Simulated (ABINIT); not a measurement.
A run of ABINIT 10.8.3 (patched build):

Contents of run.abi:

```
# Pseudopotentials
pp_dirpath "./"
pseudos "Hg.GGA_PBE-JTH.xml, S.GGA_PBE-JTH.xml"

# Structure
acell 3*1.0 Angstrom
rprim
     0.0000000000     2.7907650000     2.7907650000
     2.7907650000     0.0000000000     2.7907650000
     2.7907650000     2.7907650000     0.0000000000
ntypat 2
znucl 80 16
natom 2
typat 1 2
xcart
     0.0000000000     0.0000000000     0.0000000000
     5.2737815282     5.2737815282     5.2737815282

# Plane-wave basis
ecut 24.0
pawecutdg 46.0

# k points
kptopt 1
ngkpt 10 10 10
nshiftk 1
shiftk 0.0 0.0 0.0

# Exchange and correlation
ixc -497498
usekden 1
pawxcdev 0

# Bands and occupations
nband 13
occopt 3
tsmear 0.00183747

# SCF cycle
nstep 100
tolvrs 1.0e-7

# Output
iomode 3
prtwf 0
prtden 0
prteig 0
prtebands 0
```

Potentials or basis: JTH PAW PBE v2.0.

Launch:

```bash
$ abinit run.abi > log 2>&1
```

Hardware: 1 thread of Arm Neoverse V2, with other jobs on the host.

Question: Estimate the wall time of this run.

Answer: Wall time 3.3 min on 1 thread of Arm Neoverse V2, on a shared host, peak memory 0.18 GiB. Counts: scf iterations 20, mpi ranks 1, k points 47, bands 13, plane waves 1663.
